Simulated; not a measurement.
A single-point calculation of LaNbO4 (I4_1/a) from a database of computed structures with a plane-wave code, at the level HSE06. The geometry is the r2SCAN minimum.

```yaml
crystal:
  lattice:
    - [-2.7031267676, 2.7031267676, 5.8122427459]
    - [2.7031267676, -2.7031267676, 5.8122427459]
    - [2.7031267676, 2.7031267676, -5.8122427459]
  atoms:
    - { symbol: La, position: [0.0, 0.0, 0.0] }
    - { symbol: La, position: [0.75, 0.25, 0.5] }
    - { symbol: Nb, position: [0.5, 0.5, 0.0] }
    - { symbol: Nb, position: [0.25, 0.75, 0.5] }
    - { symbol: O, position: [0.6573453681, 0.5750246112, 0.4042432307] }
    - { symbol: O, position: [0.3250246112, 0.4207813804, 0.417679243] }
    - { symbol: O, position: [1.0031021374, 0.9073453681, 0.582320757] }
    - { symbol: O, position: [0.1707813804, 0.2531021374, 0.5957567693] }
    - { symbol: O, position: [0.5792186196, -0.0031021374, 0.9042432307] }
    - { symbol: O, position: [0.7468978626, 0.3426546319, 0.917679243] }
    - { symbol: O, position: [0.4249753888, 0.8292186196, 0.082320757] }
    - { symbol: O, position: [0.0926546319, 0.6749753888, 0.0957567693] }
kpoints:
  mp_grid: { grid: [4, 4, 4] }
  band_path:
    path:
      - [0.0, 0.0, 0.0]
      - [0.0, 0.0, 0.5]
      - [0.25, 0.25, 0.25]
      - [0.0, 0.5, 0.0]
      - [0.5, 0.5, -0.5]
      - [0.3040736078, 0.6959263922, -0.3040736078]
      - [-0.3040736078, 0.3040736078, 0.3040736078]
      - [-0.1081472156, 0.1081472156, 0.5]
      - [0.5, 0.5, -0.1081472156]
      - [0.375, 0.375, -0.375]
      - [-0.0625, 0.052083, 0.458333]
    npoints: 1
hamiltonian:
  xc: hse06
scf:
  occupations: { method: fixed }
  n_extra_bands: 7
output:
  forces: true
  stress: true
  eigenvalues: true
  write_density: true
  write_potential: true
  elf: true
  volumetric_format: npy
```

The output follows, shortened, with numbered blanks.
```
scf.n_extra_bands = 7 over 48 filled bands (N_el = 96.0): the run solves 55 bands
Functional definition: HSE06
  parameter a = 0.25
  parameter omega = 0.11/bohr
  exchange = pbe_x - a*pbe_x_sr(omega) + a*exact_x_sr(omega)
  correlation = pbe_c
Crystal: 12 atoms, lattice volume = 169.878 Å³
[1]
Symmetry: 8 space group operations
Space group: I41/a (ITA 88)
k-points: 14 of 64
[warm-up without exact exchange]
SCF 1 stopped early in 2 iterations: F = -26162.341577 eV  dr2 = 4.16e-4
[exact exchange on]
Exchange kernel: α = 0.2500, screened, ω = 0.2079 Å⁻¹, Wigner–Seitz truncation, v(0) = 1046.4881 eV·Å³, q-mesh 4×4×4
SCF 2 stopped early in 7 iterations: F = -26174.134104 eV  dr2 = 3.15e-6
hybrid outer 1: dexx = +7.823e-2 eV, tail = 1.79e-4 eV
SCF 3 converged in 5 iterations: F = -26174.131291 eV  dr2 = 8.12e-9
hybrid outer 2: dexx = +4.643e-6 eV, tail = 5.77e-8 eV, Δε = 2.98e-3 eV, ΔF = 2.19e-2 eV/Å
SCF 4 converged in 2 iterations: F = -26174.131291 eV  dr2 = 4.85e-10
hybrid outer 3: dexx = +1.842e-9 eV, tail = 1.13e-9 eV, Δε = 6.67e-5 eV, ΔF = 7.82e-5 eV/Å
NSCF: frozen V_eff on 11 k-points
hybrid SCF converged: 3 outer / 14 inner (+2 warm-up)
Free energy (F): -26174.131291 eV
[2]
--- Forces (eV/Å), atoms counted from 1 ---
[3]
--- Stress (GPa, compression-positive) ---
       -2.109205       0.000000       0.000000
        0.000000      -2.109205       0.000000
        0.000000       0.000000      -1.863705
  P = ⅓ Tr σ = -2.0274 GPa (-20.274 kbar)
--- Band table (eV; the first three rows and the last of 14) ---
[4]
```

The rows of the band table are 0: (0, 0, 0) = Γ, 1: (0, 0, 1/4), 2: (0, 0, -1/2) = X, 13: (-1/2, -1/2, -1/2) = M.

Q: Give the withheld lines. They hold the Fermi energy and the band table, the forces, cutoff and plane waves at Γ.

A:
```
[1]
Basis set: ecut = 420 eV, 3315 PW (Γ)
[2]
Fermi energy:    7.530381 eV
[3]
  atom   1  La      0.00000      0.00000      0.00000
  atom   2  La      0.00000      0.00000      0.00000
  atom   3  Nb      0.00000      0.00000      0.00000
  atom   4  Nb      0.00000      0.00000      0.00000
  atom   5  O     -0.17870    -0.23715      0.22134
  atom   6  O       0.23715    -0.17870      0.22134
  atom   7  O     -0.23715      0.17870      0.22134
  atom   8  O       0.17870      0.23715      0.22134
  atom   9  O     -0.17870    -0.23715    -0.22134
  atom  10  O       0.23715    -0.17870    -0.22134
  atom  11  O     -0.23715      0.17870    -0.22134
  atom  12  O       0.17870      0.23715    -0.22134
[4]
  k-point 0: bands = […, 6.6289, 6.6289, 6.9661, 7.0725, 7.5047, 7.5047, 13.6036, 13.8369, 13.8970, 13.9303, …]
  k-point 1: bands = […, 6.5458, 6.7840, 6.9766, 7.0375, 7.3084, 7.3625, 13.4985, 13.6361, 13.9920, 14.1129, …]
  k-point 2: bands = […, 6.6489, 6.6489, 6.9996, 6.9996, 7.1838, 7.1838, 13.3440, 13.3440, 13.9858, 13.9858, …]
  k-point 13: bands = […, 6.8953, 6.8953, 7.0618, 7.0618, 7.5304, 7.5304, 13.3755, 13.3755, 13.9086, 13.9086, …]
```
The trailing digits, and the zero of the energies, depend on the potentials and thresholds.

With HSE06 the valence top lies at S and the conduction bottom at k = (-0.062, 0.052, 0.458), 5.78 eV higher; the smallest vertical gap, at M, is 5.85 eV. The gap is the least over the mesh and the extra points. The mean pressure at these positions is -2.0 GPa, compression counted positive. (The program warns that its thresholds are loose for a hybrid's stress.) The largest force is 0.37 eV/Å.

It took 110 s on 1 × NVIDIA H100 80GB HBM3 with 2 threads of AMD EPYC 7R13 Processor (Zen 3) (shared host), load about 5.2 per core; peak host memory 4 GiB.

No spin polarisation and no zero-point or thermal motion.

The runs are scalar-relativistic, without spin-orbit coupling.
